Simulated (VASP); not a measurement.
The system is PbO (Litharge).

```
Pb O
1.0
     3.99000    0.00000    0.00000
     0.00000    3.99000    0.00000
     0.00000    0.00000    5.01000
Pb O
2 2
Direct
  0.50000 0.00000 0.76000
  0.00000 0.50000 0.24000
  0.50000 0.50000 0.00000
  0.00000 0.00000 0.00000
```

Base run:

* Program: VASP 6.6.1
* Functional: PBE0
* Potentials or basis: VASP PAW PBE potentials, release 64 (Pb_d, O)
* Cutoff: 520 eV
* k mesh: 6 × 6 × 4
* Occupations: gaussian, width 0.02 eV
* Spin: no spin polarisation

Its results: band gap on the k mesh 2.46 eV, indirect (least direct gap 3.90 eV); pressure -0.8 GPa; largest force 0.591 eV/Å.

Problem. After a change of settings the same cell gave: band gap on the k mesh 1.65 eV, indirect (least direct gap 3.01 eV); pressure -0.5 GPa; largest force 0.550 eV/Å. Which change was it?
A. functional from PBE0 to HSE03
B. functional from PBE0 to HSE06
C. functional from PBE0 to r2SCAN-EpsX

Solution. A.

Caveats: the PAW data sets were made with another functional, which shifts forces and pressure a little; spin-orbit coupling is left out, which as a rule narrows the gap of such compounds by several tenths of an eV.

Not every run made on this cell is shown here.

Run times: 8 timed runs behind this (inputs of 4 atoms) needed 7.9 to 87 min of wall time each (median 53 min), on 2 to 4 MPI ranks of AMD EPYC 9R45 (Zen 5) or Intel Xeon Platinum 8175M (Skylake/Cascade Lake). The hosts were shared, so the times are rough.
